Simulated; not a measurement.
CoPd3:

```
Pd Co
1.0
     3.85037    0.00000    0.00000
     0.00000    3.85037    0.00000
     0.00000    0.00000    3.85037
Pd Co
3 1
Direct
  0.50000 0.50000 0.00000
  0.50000 0.00000 0.50000
  0.00000 0.50000 0.50000
  0.00000 0.00000 0.00000
```

The cell comes from a database or a generator and needn't be the stable form of this composition.

Base run:

| Item | Value |
| --- | --- |
| Program | unnamed code |
| Functional | LDA |
| Potentials or basis | all-electron LAPW, scalar-relativistic |
| Cutoff | 253 eV |
| Density cutoff | 1014 eV |
| Basis error allowed | 0.002 eV/atom |
| k mesh | 7 × 7 × 7 |
| Occupations | fermi-dirac, width 0.05 eV |
| Spin | collinear spin, ferromagnetic start |
| Starting moments | [0.0, 0.0, 0.0, 2.0] μB |

Its results: pressure -13.4 GPa; net moment 2.97 μB per cell; site moments Pd +0.33; Co +2.03 μB.

**Question.** The run is repeated on the same cell with these changes: functional from LDA to r2SCAN. What comes out?

**Answer.** Pressure -0.5 GPa; net moment 3.07 μB per cell; site moments Pd +0.30; Co +2.28 μB.

Not every run made on this cell is shown here.

Wall-clock times with 4 atoms in the input: LDA band structure, 20 s; r2SCAN band structure, 91 s. They ran on 4 threads of Arm Neoverse V2. Each time covers all that its run computed. The hosts were shared, so the times are rough. The program was a development build.
